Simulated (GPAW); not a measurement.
The system is TiAu.

```
Au Ti
1.0
     3.32226    0.00000    0.00000
     0.00000    3.32226    0.00000
     0.00000    0.00000    6.10292
Au Ti
2 2
Direct
  0.50000 0.00000 0.63966
  0.00000 0.50000 0.36034
  0.50000 0.00000 0.13550
  0.00000 0.50000 0.86450
```

Measurements of this composition are mostly on another form, of space group No. 51.

* Program: GPAW 26.7.0
* Task: relaxation of cell and atoms
* Functional: PBEsol
* Dispersion: D3(BJ)+ATM
* Potentials or basis: PAW data sets generated in the run's folder for this functional
* Cutoff: 600 eV
* Basis: pw
* k mesh: 6 × 6 × 3
* Occupations: fermi-dirac, width 0.05 eV
* Spin: no spin polarisation

At the start: pressure -7.5 GPa; volume 16.84 Å³/atom.

Where does the relaxation end?

Over 6 steps the energy falls by 16.9 meV/atom and the volume is 16.07 Å³/atom (-4.6 %); space group P4/nmm (No. 129, to 0.05 Å).

Step by step:
| step | energy change (eV) | largest force (eV/Å) | pressure (GPa) | volume (Å³) |
| --- | --- | --- | --- | --- |
| 1 | 0.0000 | 0.0366 | -7.50 | 67.36 |
| 2 | -0.0229 | 0.0503 | -6.26 | 66.79 |
| 3 | -0.0661 | 0.1017 | 0.51 | 64.12 |
| 4 | -0.0671 | 0.0731 | 0.01 | 64.28 |
| 5 | -0.0675 | 0.0399 | -0.10 | 64.31 |
| 6 | -0.0675 | 0.0015 | -0.06 | 64.29 |

Final structure:
```
CELL_PARAMETERS angstrom
3.27337 0.00000 0.00000
0.00000 3.27337 0.00000
0.00000 0.00000 5.99977
ATOMIC_POSITIONS crystal
Au 0.50000 0.00000 0.63969
Au 0.00000 0.50000 0.36031
Ti 0.50000 0.00000 0.13391
Ti 0.00000 0.50000 0.86609
```

Caveat: with these Cu and Au data sets, volumes or pressures lay over 1.5 % or 2 GPa off other programs in two to four cells of ten; the real-space grid changes only in steps as the cell moves; pairwise dispersion overbinds metals, which lowers pressure and volume.

Time and hardware: the GPAW run behind this (4 atoms in its input) needed 2.6 min (wall time) on one thread of Arm Neoverse V2. The host was shared, so the time is rough.
